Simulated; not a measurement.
input.yaml

```yaml
crystal:
  lattice:
    - [3.1265030847, 0.0, 0.0]
    - [-1.5632515424, 2.7076310964, 0.0]
    - [0.0, 0.0, 15.3166744737]
  atoms:
    - { symbol: "N", position: [0.0, 0.0, 0.0] }
    - { symbol: Nb, position: [0.0, 0.0, 0.25] }
    - { symbol: Nb, position: [0.6666666667, 0.3333333333, 0.0833333333] }
    - { symbol: "N", position: [0.3333333333, 0.6666666667, 0.1666666667] }
    - { symbol: Nb, position: [0.3333333333, 0.6666666667, 0.4166666667] }
    - { symbol: "N", position: [0.6666666667, 0.3333333333, 0.3333333333] }
    - { symbol: Nb, position: [0.0, 0.0, 0.5] }
    - { symbol: "N", position: [1.0, 0.0, 0.75] }
    - { symbol: "N", position: [0.6666666667, 0.3333333333, 0.5833333333] }
    - { symbol: Nb, position: [0.3333333333, 0.6666666667, 0.6666666667] }
    - { symbol: "N", position: [0.3333333333, 0.6666666667, 0.9166666667] }
    - { symbol: Nb, position: [0.6666666667, 0.3333333333, 0.8333333333] }
basis:
  ecutwfc: 420
kpoints:
  mp_grid: { grid: [12, 12, 3] }
hamiltonian:
  xc: pbe
scf:
  occupations: { method: gaussian, width: 0.1 }
output:
  forces: true
  stress: true
  eigenvalues: true
  populations: true
  write_density: true
  write_potential: true
  elf: true
  volumetric_format: npy
relax:
  adjacent_minimum: "off"
  f_tol: 0.02
  max_steps: 45
  cell: { fix: [a, b, alpha, beta, gamma], stress_tol: 0.1 }
```

Launched with
```bash
dft run input.yaml --threads 2 --pin off --max-ram 5120MiB --backend cpu --events-out ev --progress --plain --runs-dir out
```

All numbers below come from DFT PBE, scalar-relativistic, plane waves, PAW.

From the run's log, abridged:

```
Pseudopotentials: kind: paw
Pseudopotential: N, paw, valence charge 5, recommended cutoff 420 eV (normal)
Pseudopotential: Nb, paw, valence charge 13, recommended cutoff 420 eV (normal)
Functional definition: PBE
Crystal: 12 atoms, lattice volume = 129.662 Å³
Basis set: ecut = 420 eV, 2487 PW (Γ), exchange–correlation on 48×48×216 points (8 copies of the dense FFT grid, shifted against one another)
Bands: 66, of which v1, the nominal top of the filled ones, is band 54 counted from 1 (53 counted from 0)
Symmetry: 12 space group operations
Space group: P-3m1 (ITA 164), of the structure as read, at distance tolerance 5.1e-5 Å
k-points: 50 of 432
Initial density: superposition of atomic densities (neutral atoms: chi_scale 0, normalization atom), corrected by the library's trained network
Initial wavefunctions: pseudopotential atomic-orbital guess
Functional: x = pbe(κ = 0.804, μ = 0.21951497), c = pbe(β = 0.06672455)
SCF iter   1: F=—  HF=-29616.728876 eV  |F-HF|=—  |Δ(HF+E_count)|=         —  Δρ=4.04e-2  dr2=4.26e1  ethr=1.77e-3  ⟨swp⟩=5.3  Hψ=12694  notcnv=0
SCF iter   2: F=—  HF=-29616.182642 eV  |F-HF|=—  |Δ(HF+E_count)|=   5.46e-1  Δρ=1.99e-2  dr2=1.43e1  ethr=1.77e-3  ⟨swp⟩=1.1  Hψ=3804  notcnv=0  defer=12
SCF iter   3: F=—  HF=-29615.883006 eV  |F-HF|=—  |Δ(HF+E_count)|=   3.00e-1  Δρ=5.35e-3  dr2=8.88e-1  ethr=1.77e-3  ⟨swp⟩=2.2  Hψ=4691  notcnv=0  defer=40
SCF iter   4: F=—  HF=-29615.857804 eV  |F-HF|=—  |Δ(HF+E_count)|=   2.52e-2  Δρ=1.50e-3  dr2=3.02e-2  ethr=8.22e-4  ⟨swp⟩=1.3  Hψ=3619  notcnv=0  defer=164
SCF iter   5: F=—  HF=-29615.856295 eV  |F-HF|=—  |Δ(HF+E_count)|=   1.51e-3  Δρ=4.29e-4  dr2=9.71e-4  ethr=2.80e-5  ⟨swp⟩=1.1  Hψ=3104  notcnv=0  defer=164
SCF iter   6: F=—  HF=-29615.856231 eV  |F-HF|=—  |Δ(HF+E_count)|=   6.42e-5  Δρ=1.42e-4  dr2=9.19e-5  ethr=8.99e-7  ⟨swp⟩=2.0  Hψ=3982  notcnv=0  defer=164
SCF iter   7: F=—  HF=-29615.856293 eV  |F-HF|=—  |Δ(HF+E_count)|=   6.25e-5  Δρ=4.43e-5  dr2=7.89e-6  ethr=8.51e-8  ⟨swp⟩=2.0  Hψ=4174  notcnv=0  defer=170
SCF iter   8: F=—  HF=-29615.856293 eV  |F-HF|=—  |Δ(HF+E_count)|=   5.59e-7  Δρ=1.27e-5  dr2=7.00e-7  ethr=7.31e-9  ⟨swp⟩=2.4  Hψ=4309  notcnv=0  defer=170
SCF iter   9: F=-29615.856293 eV  HF=-29615.856293 eV  |F-HF|=8.15e-8  |Δ(HF+E_count)|=   5.16e-8  Δρ=3.35e-6  dr2=9.66e-8  ethr=9.26e-11  ⟨swp⟩=15.3  Hψ=22265  notcnv=0
SCF 1 converged in 9 iterations: F = -29615.856293 eV  dr2 = 9.66e-8
relax step   1: F+E_penalty+E_count = -29615.85629255 eV  Δ(F+E_penalty+E_count) = +0.000e0 eV  max|allowed force component| = 1.143e1 eV/Å  Δτ_max = 0.0000 Å  P = +21.276 GPa  Ω = 129.662 Å³  fix = [a, b, alpha, beta, gamma]  reactions: a +14.627, b +14.627 GPa (9 SCF iters, dr2 threshold 1.00e-7 eV, accepted)
Crystal: 12 atoms, lattice volume = 134.310 Å³
Basis set: ecut = 420 eV, 2621 PW (Γ), exchange–correlation on 48×48×216 points (8 copies of the dense FFT grid, shifted against one another)
Initial density: handed on by an earlier stage of this run
Initial wavefunctions: those handed on with the density
SCF iter   1: F=—  HF=-29624.580107 eV  |F-HF|=—  |Δ(HF+E_count)|=         —  Δρ=5.96e-2  dr2=1.01e2  ethr=3.10e-3  ⟨swp⟩=11.2  Hψ=15779  notcnv=0
SCF iter   2: F=—  HF=-29623.132417 eV  |F-HF|=—  |Δ(HF+E_count)|=    1.45e0  Δρ=2.66e-2  dr2=2.54e1  ethr=3.10e-3  ⟨swp⟩=2.1  Hψ=4307  notcnv=0  defer=126
SCF iter   3: F=—  HF=-29622.685077 eV  |F-HF|=—  |Δ(HF+E_count)|=   4.47e-1  Δρ=8.30e-3  dr2=1.08e0  ethr=3.10e-3  ⟨swp⟩=2.3  Hψ=4146  notcnv=0  defer=141
SCF iter   4: F=—  HF=-29622.646922 eV  |F-HF|=—  |Δ(HF+E_count)|=   3.82e-2  Δρ=2.28e-3  dr2=1.46e-1  ethr=9.97e-4  ⟨swp⟩=1.6  Hψ=3663  notcnv=0  defer=180
SCF iter   5: F=—  HF=-29622.641156 eV  |F-HF|=—  |Δ(HF+E_count)|=   5.77e-3  Δρ=1.05e-3  dr2=1.79e-2  ethr=1.35e-4  ⟨swp⟩=1.2  Hψ=3147  notcnv=0  defer=180
SCF iter   6: F=—  HF=-29622.640293 eV  |F-HF|=—  |Δ(HF+E_count)|=   8.63e-4  Δρ=4.37e-4  dr2=1.13e-3  ethr=1.66e-5  ⟨swp⟩=1.2  Hψ=3253  notcnv=0  defer=183
SCF iter   7: F=—  HF=-29622.640236 eV  |F-HF|=—  |Δ(HF+E_count)|=   5.68e-5  Δρ=1.77e-4  dr2=9.16e-5  ethr=1.05e-6  ⟨swp⟩=2.0  Hψ=3982  notcnv=0  defer=192
SCF iter   8: F=—  HF=-29622.640227 eV  |F-HF|=—  |Δ(HF+E_count)|=   9.17e-6  Δρ=4.83e-5  dr2=5.80e-6  ethr=8.48e-8  ⟨swp⟩=2.0  Hψ=4593  notcnv=0  defer=193
SCF iter   9: F=-29622.640226 eV  HF=-29622.640227 eV  |F-HF|=3.46e-7  |Δ(HF+E_count)|=   3.36e-7  Δρ=1.17e-5  dr2=5.33e-7  ethr=1.11e-9  ⟨swp⟩=18.8  Hψ=26797  notcnv=0
SCF 2 converged in 9 iterations: F = -29622.640226 eV  dr2 = 5.33e-7
relax step   2: F+E_penalty+E_count = -29622.64022629 eV  Δ(F+E_penalty+E_count) = -6.784e0 eV  max|allowed force component| = 7.920e0 eV/Å  Δτ_max = 0.1949 Å  P = +12.339 GPa  Ω = 134.310 Å³  energy of the carried Pulay correction = -1.202e-2 eV  fix = [a, b, alpha, beta, gamma]  reactions: a +5.434, b +5.434 GPa (9 SCF iters, dr2 threshold 1.20e-6 eV, accepted)
Crystal: 12 atoms, lattice volume = 138.348 Å³
Basis set: ecut = 420 eV, 2695 PW (Γ), exchange–correlation on 48×48×216 points (8 copies of the dense FFT grid, shifted against one another)
SCF iter   1: F=—  HF=-29629.139660 eV  |F-HF|=—  |Δ(HF+E_count)|=         —  Δρ=6.86e-2  dr2=1.73e2  ethr=3.10e-3  ⟨swp⟩=11.5  Hψ=16121  notcnv=0  defer=1
SCF iter   2: F=—  HF=-29627.190416 eV  |F-HF|=—  |Δ(HF+E_count)|=    1.95e0  Δρ=2.81e-2  dr2=3.14e1  ethr=3.10e-3  ⟨swp⟩=2.5  Hψ=4415  notcnv=0  defer=126
SCF iter   3: F=—  HF=-29626.631427 eV  |F-HF|=—  |Δ(HF+E_count)|=   5.59e-1  Δρ=1.04e-2  dr2=5.72e0  ethr=3.10e-3  ⟨swp⟩=2.1  Hψ=3874  notcnv=0  defer=165
SCF iter   4: F=—  HF=-29626.509521 eV  |F-HF|=—  |Δ(HF+E_count)|=   1.22e-1  Δρ=3.47e-3  dr2=3.20e-1  ethr=3.10e-3  ⟨swp⟩=1.3  Hψ=3339  notcnv=0  defer=172
SCF iter   5: F=—  HF=-29626.500967 eV  |F-HF|=—  |Δ(HF+E_count)|=   8.55e-3  Δρ=1.06e-3  dr2=2.65e-2  ethr=2.96e-4  ⟨swp⟩=1.8  Hψ=3659  notcnv=0  defer=218
SCF iter   6: F=—  HF=-29626.500161 eV  |F-HF|=—  |Δ(HF+E_count)|=   8.06e-4  Δρ=3.42e-4  dr2=2.39e-3  ethr=2.46e-5  ⟨swp⟩=1.1  Hψ=3086  notcnv=0  defer=218
SCF iter   7: F=—  HF=-29626.500079 eV  |F-HF|=—  |Δ(HF+E_count)|=   8.19e-5  Δρ=1.48e-4  dr2=1.21e-4  ethr=2.22e-6  ⟨swp⟩=1.4  Hψ=3138  notcnv=0  defer=218
SCF iter   8: F=—  HF=-29626.499959 eV  |F-HF|=—  |Δ(HF+E_count)|=   1.20e-4  Δρ=8.19e-5  dr2=3.31e-5  ethr=1.12e-7  ⟨swp⟩=2.0  Hψ=4393  notcnv=0  defer=222
SCF iter   9: F=—  HF=-29626.499956 eV  |F-HF|=—  |Δ(HF+E_count)|=   2.88e-6  Δρ=2.30e-5  dr2=1.04e-5  ethr=3.07e-8  ⟨swp⟩=2.1  Hψ=4098  notcnv=0  defer=222
SCF iter  10: F=-29626.499956 eV  HF=-29626.499956 eV  |F-HF|=4.19e-8  |Δ(HF+E_count)|=   3.58e-7  Δρ=5.36e-6  dr2=7.27e-8  ethr=1.11e-9  ⟨swp⟩=19.2  Hψ=26406  notcnv=0
SCF 3 converged in 10 iterations: F = -29626.499956 eV  dr2 = 7.27e-8
   ...
SCF iter   4: F=—  HF=-29627.446659 eV  |F-HF|=—  |Δ(HF+E_count)|=   1.91e-4  Δρ=1.68e-4  dr2=5.74e-5  ethr=9.03e-7  ⟨swp⟩=2.6  Hψ=6447  notcnv=0
SCF iter   5: F=—  HF=-29627.446459 eV  |F-HF|=—  |Δ(HF+E_count)|=   2.00e-4  Δρ=3.95e-5  dr2=2.47e-6  ethr=5.31e-8  ⟨swp⟩=2.1  Hψ=4794  notcnv=0
SCF iter   6: F=-29627.446459 eV  HF=-29627.446459 eV  |F-HF|=1.20e-9  |Δ(HF+E_count)|=   1.26e-7  Δρ=9.87e-6  dr2=1.11e-7  ethr=1.23e-10  ⟨swp⟩=12.9  Hψ=28980  notcnv=0
SCF 16 converged in 6 iterations: F = -29627.446459 eV  dr2 = 1.11e-7
relax step  16: F+E_penalty+E_count = -29627.44645902 eV  Δ(F+E_penalty+E_count) = +1.828e-3 eV  max|allowed force component| = 1.653e-2 eV/Å  Δτ_max = 0.0257 Å  P = +1.033 GPa  Ω = 152.577 Å³  energy of the carried Pulay correction = -1.624e-2 eV  fix = [a, b, alpha, beta, gamma]  reactions: a +1.534, b +1.534 GPa (6 SCF iters, dr2 threshold 1.33e-7 eV, accepted)
Basis set: ecut = 420 eV, 2989 PW (Γ), exchange–correlation on 48×48×250 points (8 copies of the dense FFT grid, shifted against one another)
SCF iter   1: F=—  HF=-29627.466692 eV  |F-HF|=—  |Δ(HF+E_count)|=         —  Δρ=3.11e-4  dr2=2.29e-5  ethr=3.12e-7  ⟨swp⟩=4.0  Hψ=23220  notcnv=0
SCF iter   2: F=—  HF=-29627.466804 eV  |F-HF|=—  |Δ(HF+E_count)|=   1.12e-4  Δρ=1.27e-4  dr2=2.65e-5  ethr=2.12e-8  ⟨swp⟩=2.8  Hψ=5737  notcnv=0
SCF iter   3: F=—  HF=-29627.466797 eV  |F-HF|=—  |Δ(HF+E_count)|=   6.65e-6  Δρ=4.40e-5  dr2=4.46e-6  ethr=2.12e-8  ⟨swp⟩=2.0  Hψ=4805  notcnv=0
SCF iter   4: F=—  HF=-29627.466430 eV  |F-HF|=—  |Δ(HF+E_count)|=   3.68e-4  Δρ=1.18e-5  dr2=2.08e-7  ethr=4.13e-9  ⟨swp⟩=2.0  Hψ=4476  notcnv=0
SCF iter   5: F=—  HF=-29627.466430 eV  |F-HF|=—  |Δ(HF+E_count)|=   2.70e-8  Δρ=2.19e-6  dr2=5.38e-9  ethr=1.93e-10  ⟨swp⟩=2.0  Hψ=4842  notcnv=0
SCF iter   6: F=—  HF=-29627.466430 eV  |F-HF|=—  |Δ(HF+E_count)|=  7.42e-10  Δρ=6.53e-7  dr2=7.78e-10  ethr=4.98e-12  ⟨swp⟩=2.1  Hψ=4929  notcnv=0
SCF iter   7: F=-29627.466430 eV  HF=-29627.466430 eV  |F-HF|=7.28e-12  |Δ(HF+E_count)|=  2.18e-11  Δρ=1.30e-7  dr2=1.91e-11  ethr=1.00e-12  ⟨swp⟩=9.8  Hψ=19304  notcnv=0
SCF 17 converged in 7 iterations: F = -29627.466430 eV  dr2 = 1.91e-11
Crystal: 12 atoms, lattice volume = 153.011 Å³
SCF iter   1: F=—  HF=-29627.467393 eV  |F-HF|=—  |Δ(HF+E_count)|=         —  Δρ=1.84e-3  dr2=3.98e-2  ethr=3.58e-5  ⟨swp⟩=1.1  Hψ=12541  notcnv=0
SCF iter   2: F=—  HF=-29627.466641 eV  |F-HF|=—  |Δ(HF+E_count)|=   7.52e-4  Δρ=6.67e-4  dr2=5.87e-3  ethr=3.58e-5  ⟨swp⟩=1.4  Hψ=3322  notcnv=0
SCF iter   3: F=—  HF=-29627.466338 eV  |F-HF|=—  |Δ(HF+E_count)|=   3.03e-4  Δρ=2.79e-4  dr2=2.31e-4  ethr=5.43e-6  ⟨swp⟩=2.1  Hψ=4352  notcnv=0
SCF iter   4: F=—  HF=-29627.466300 eV  |F-HF|=—  |Δ(HF+E_count)|=   3.76e-5  Δρ=8.30e-5  dr2=1.22e-5  ethr=2.14e-7  ⟨swp⟩=2.3  Hψ=5752  notcnv=0
SCF iter   5: F=—  HF=-29627.465940 eV  |F-HF|=—  |Δ(HF+E_count)|=   3.60e-4  Δρ=1.78e-5  dr2=4.41e-7  ethr=1.13e-8  ⟨swp⟩=2.1  Hψ=4886  notcnv=0
SCF iter   6: F=-29627.465940 eV  HF=-29627.465940 eV  |F-HF|=3.11e-9  |Δ(HF+E_count)|=   1.77e-8  Δρ=4.76e-6  dr2=2.71e-8  ethr=1.39e-10  ⟨swp⟩=13.1  Hψ=26075  notcnv=0
SCF 18 converged in 6 iterations: F = -29627.465940 eV  dr2 = 2.71e-8
relax step  18: F+E_penalty+E_count = -29627.46593980 eV  Δ(F+E_penalty+E_count) = +4.898e-4 eV  max|allowed force component| = 2.150e-2 eV/Å  Δτ_max = 0.0141 Å  P = +0.940 GPa  Ω = 153.011 Å³  energy of the carried Pulay correction = -9.672e-4 eV  fix = [a, b, alpha, beta, gamma]  reactions: a +1.401, b +1.401 GPa (6 SCF iters, dr2 threshold 1.50e-7 eV, accepted)
Crystal: 12 atoms, lattice volume = 154.082 Å³
Basis set: ecut = 420 eV, 3001 PW (Γ), exchange–correlation on 48×48×250 points (8 copies of the dense FFT grid, shifted against one another)
SCF iter   1: F=—  HF=-29627.478993 eV  |F-HF|=—  |Δ(HF+E_count)|=         —  Δρ=6.09e-3  dr2=5.51e-1  ethr=4.96e-4  ⟨swp⟩=1.0  Hψ=15450  notcnv=0
SCF iter   2: F=—  HF=-29627.468207 eV  |F-HF|=—  |Δ(HF+E_count)|=   1.08e-2  Δρ=2.18e-3  dr2=4.77e-2  ethr=4.96e-4  ⟨swp⟩=1.3  Hψ=3317  notcnv=0
SCF iter   3: F=—  HF=-29627.465049 eV  |F-HF|=—  |Δ(HF+E_count)|=   3.16e-3  Δρ=1.06e-3  dr2=2.43e-3  ethr=4.41e-5  ⟨swp⟩=2.0  Hψ=4623  notcnv=0
SCF iter   4: F=—  HF=-29627.464536 eV  |F-HF|=—  |Δ(HF+E_count)|=   5.13e-4  Δρ=2.61e-4  dr2=1.56e-4  ethr=2.25e-6  ⟨swp⟩=2.0  Hψ=5497  notcnv=0
SCF iter   5: F=—  HF=-29627.464523 eV  |F-HF|=—  |Δ(HF+E_count)|=   1.28e-5  Δρ=6.73e-5  dr2=8.46e-6  ethr=1.44e-7  ⟨swp⟩=2.2  Hψ=4934  notcnv=0
SCF iter   6: F=—  HF=-29627.464160 eV  |F-HF|=—  |Δ(HF+E_count)|=   3.63e-4  Δρ=1.96e-5  dr2=1.05e-6  ethr=7.84e-9  ⟨swp⟩=2.1  Hψ=4881  notcnv=0
SCF iter   7: F=—  HF=-29627.464161 eV  |F-HF|=—  |Δ(HF+E_count)|=   6.30e-8  Δρ=7.42e-6  dr2=9.01e-8  ethr=9.69e-10  ⟨swp⟩=2.0  Hψ=4631  notcnv=0
SCF iter   8: F=-29627.464161 eV  HF=-29627.464161 eV  |F-HF|=1.96e-9  |Δ(HF+E_count)|=   9.82e-9  Δρ=2.29e-6  dr2=9.33e-9  ethr=2.67e-11  ⟨swp⟩=13.4  Hψ=25247  notcnv=0
SCF 19 converged in 8 iterations: F = -29627.464161 eV  dr2 = 9.33e-9
relax step  19: F+E_penalty+E_count = -29627.46416054 eV  Δ(F+E_penalty+E_count) = +1.779e-3 eV  max|allowed force component| = 8.045e-3 eV/Å  Δτ_max = 0.0439 Å  P = +0.956 GPa  Ω = 154.082 Å³  energy of the carried Pulay correction = -3.443e-3 eV  fix = [a, b, alpha, beta, gamma]  reactions: a +1.416, b +1.416 GPa (8 SCF iters, dr2 threshold 2.89e-8 eV, accepted)
SCF iter   1: F=—  HF=-29627.468129 eV  |F-HF|=—  |Δ(HF+E_count)|=         —  Δρ=6.60e-5  dr2=9.67e-7  ethr=3.45e-7  ⟨swp⟩=4.0  Hψ=23412  notcnv=0
SCF iter   2: F=—  HF=-29627.467776 eV  |F-HF|=—  |Δ(HF+E_count)|=   3.53e-4  Δρ=2.42e-5  dr2=1.12e-6  ethr=8.96e-10  ⟨swp⟩=3.0  Hψ=7369  notcnv=0
SCF iter   3: F=—  HF=-29627.467776 eV  |F-HF|=—  |Δ(HF+E_count)|=   1.87e-7  Δρ=9.30e-6  dr2=2.14e-7  ethr=8.96e-10  ⟨swp⟩=2.0  Hψ=4809  notcnv=0
SCF iter   4: F=—  HF=-29627.467776 eV  |F-HF|=—  |Δ(HF+E_count)|=   5.20e-9  Δρ=2.59e-6  dr2=9.24e-9  ethr=1.98e-10  ⟨swp⟩=2.0  Hψ=4490  notcnv=0
SCF iter   5: F=-29627.467776 eV  HF=-29627.467776 eV  |F-HF|=1.35e-10  |Δ(HF+E_count)|=  2.69e-10  Δρ=4.94e-7  dr2=3.22e-10  ethr=1.00e-12  ⟨swp⟩=9.4  Hψ=22025  notcnv=0
SCF 20 converged in 5 iterations: F = -29627.467776 eV  dr2 = 3.22e-10
SCF converged after 5 iterations
Free energy (F): -29627.467776 eV
Harris-Foulkes:  -29627.467776 eV  (|F-HF|=1.35e-10)
Internal energy: -29627.447870 eV  (E = F + TS)
E sigma→0 (E₀):  -29627.457823 eV
Entropy (-TS):   -0.019906 eV (-1.659 meV/atom)
Fermi energy:    15.841932 eV
--- Per-component energies (eV) ---
  E_band       = -520.726749
  E_kinetic    = 3154.450034
  E_local      = -10386.673541  (includes V_loc(G=0)·N_el)
  E_nonlocal   = 980.296419
  E_hartree    = 4112.779782
  E_xc         = -1418.003760
  E_vxc        = -1741.851207  (∫ρ·V_xc dr)
  E_paw        = -19198.509849  (= ΣΔE_a)
  E_vpaw       = -752.508993  (= ΣTr[D̂ρ^β])
  E_aug_tail   = 0.000579  (compensation charges beyond the density's cutoff)
  E_ewald      = -6871.787534
  E_smearing   = -0.019906  (= −TS)
--- Forces (eV/Å), atoms counted from 1 ---
  atom   1  N      0.00000000     0.00000000     0.00091123
  atom   2  Nb     0.00000000     0.00000000    -0.00441825
  atom   3  Nb     0.00000000     0.00000000     0.00804196
  atom   4  N      0.00000000     0.00000000    -0.00693486
  atom   5  Nb     0.00000000     0.00000000    -0.00045852
  atom   6  N      0.00000000     0.00000000    -0.00194044
  atom   7  Nb     0.00000000     0.00000000     0.00045852
  atom   8  N      0.00000000     0.00000000     0.00693486
  atom   9  N      0.00000000     0.00000000     0.00194044
  atom  10  Nb     0.00000000     0.00000000     0.00441825
  atom  11  N      0.00000000     0.00000000    -0.00091123
  atom  12  Nb     0.00000000     0.00000000    -0.00804196
--- Stress (GPa, compression-positive) ---
        1.405273       0.000000       0.000000
        0.000000       1.405273       0.000000
        0.000000       0.000000       0.069495
  P = ⅓ Tr σ = 0.9600 GPa (9.600 kbar)
--- Band table (eV; the first three rows and the last of 50) ---
  k-point 0: bands = ["-40.6224", "-40.6224", "-40.3959", "-40.3957", "-39.7041", "-39.6292", "-16.9531", "-16.9426", "-16.6073", "-16.5726", "-16.4000", "-16.4000", "-16.4000", "-16.4000", "-16.1822", "-16.1822", "-16.1821", "-16.1821", "-15.9295", "-15.5181", "-15.4956", "-15.4956", "-15.4258", "-15.4258", "-1.0757", "-1.0392", "-0.1012", "-0.0466", "1.4721", "1.5050", "7.8762", "7.9556", "9.4166", "9.4166", "9.4420", "9.4420", "9.7892", "9.9829", "10.2449", "10.2449", "10.2981", "10.2981", "11.7687", "12.0655", "12.4078", "12.4078", "12.4425", "12.4425", "13.5539", "14.7093", "14.7093", "14.7230", "14.8393", "14.8393", "14.9725", "15.7969", "15.7969", "16.0110", "16.0110", "16.0599", "16. ...
  k-point 1: bands = ["-40.6224", "-40.6224", "-40.3959", "-40.3957", "-39.7041", "-39.6292", "-16.9531", "-16.9427", "-16.6072", "-16.5727", "-16.4000", "-16.4000", "-16.4000", "-16.4000", "-16.1822", "-16.1822", "-16.1820", "-16.1820", "-15.9295", "-15.5181", "-15.4956", "-15.4956", "-15.4258", "-15.4258", "-1.0744", "-1.0405", "-0.0975", "-0.0502", "1.4748", "1.5025", "7.8854", "7.9452", "9.4169", "9.4169", "9.4419", "9.4419", "9.8261", "9.9419", "10.2456", "10.2456", "10.2975", "10.2975", "11.8253", "12.0077", "12.4091", "12.4091", "12.4413", "12.4413", "13.5654", "14.6927", "14.7095", "14.7095", "14.8390", "14.8390", "15.0060", "15.7983", "15.7983", "16.0094", "16.0094", "16.0396", "16. ...
  k-point 2: bands = ["-40.6165", "-40.6165", "-40.3904", "-40.3902", "-39.6977", "-39.6251", "-16.9358", "-16.9268", "-16.6060", "-16.5764", "-16.4513", "-16.4491", "-16.4120", "-16.4120", "-16.2354", "-16.2332", "-16.1929", "-16.1928", "-15.9175", "-15.5762", "-15.5078", "-15.4839", "-15.4695", "-15.4338", "-0.9719", "-0.9392", "-0.0686", "-0.0237", "1.4433", "1.4747", "7.9723", "8.0392", "9.3625", "9.4167", "9.4845", "9.5133", "9.7929", "9.8655", "10.2222", "10.2908", "10.3106", "10.3460", "11.6495", "11.7685", "12.2956", "12.3044", "12.3299", "12.4712", "13.5927", "14.3736", "14.4822", "14.7416", "14.7958", "14.9802", "15.1624", "15.7226", "15.9436", "16.0109", "16.1360", "16.3308", "16. ...
  k-point 49: bands = ["-40.5222", "-40.5222", "-40.3029", "-40.3029", "-39.5781", "-39.5781", "-17.0201", "-17.0201", "-16.9160", "-16.9160", "-16.7620", "-16.7599", "-16.6850", "-16.6850", "-16.5616", "-16.5598", "-16.4857", "-16.4857", "-16.0394", "-15.9204", "-15.9204", "-15.8954", "-15.5816", "-15.5816", "-0.0742", "-0.0533", "0.2406", "0.2406", "1.7020", "1.7020", "8.5841", "8.5841", "9.1352", "9.1377", "9.2206", "9.2206", "9.7990", "9.7990", "9.8987", "9.8987", "9.9226", "10.0016", "10.7555", "10.7555", "12.7499", "12.8118", "12.8134", "12.8134", "13.3225", "13.8836", "13.8836", "15.6193", "15.6193", "15.8902", "16.2600", "16.4519", "16.4519", "16.5472", "16.9612", "17.1662", "17.1662 ...
--- Relaxed structure (17 steps of the walk, 16 accepted, 3 SCFs on fresh bases) ---
  F+E_penalty+E_count = -29627.46777586 eV   max|allowed force component| = 8.042e-3 eV/Å   (the final SCF, on the basis selected at the relaxed cell)
  cell:  # Å, volume = 154.0822 Å³
    - [3.12650308, 0.0, 0.0]
    - [-1.56325154, 2.70763109, 0.0]
    - [0.0, 0.0, 18.20136848]
  atoms:
    - { symbol: N, position: [0.0, 0.0, 0.05869033] }
    - { symbol: Nb, position: [0.0, 0.0, 0.25503112] }
    - { symbol: Nb, position: [0.66666666, 0.33333333, 0.10762877] }
    - { symbol: N, position: [0.33333333, 0.66666666, 0.18369534] }
    - { symbol: Nb, position: [0.33333333, 0.66666666, 0.39131540] }
    - { symbol: N, position: [0.66666666, 0.33333333, 0.32756792] }
    - { symbol: Nb, position: [0.0, 0.0, 0.52535126] }
    - { symbol: N, position: [0.99999999, 0.0, 0.73297131] }
    - { symbol: N, position: [0.66666666, 0.33333333, 0.58909874] }
    - { symbol: Nb, position: [0.33333333, 0.66666666, 0.66163554] }
    - { symbol: N, position: [0.33333333, 0.66666666, 0.85797632] }
    - { symbol: Nb, position: [0.66666666, 0.33333333, 0.80903789] }
--- Löwdin populations: 12 sites ---
  site symbol q [e]
     0      N      5.5358
     1     Nb     12.3413
     2     Nb     11.9746
     3      N      5.7020
     4     Nb     12.6107
     5      N      5.5960
     6     Nb     12.6107
     7      N      5.7020
     8      N      5.5960
     9     Nb     12.3413
    10      N      5.5358
    11     Nb     11.9746
  spilling = 0.004439 (of n_electrons = 108.000000)
```

The relaxation met its thresholds.

The run took 7.4 min on 2 threads of Intel(R) Xeon(R) Platinum 8259CL CPU @ 2.50GHz (Skylake/Cascade Lake) (shared host), peak memory 0.77 GiB.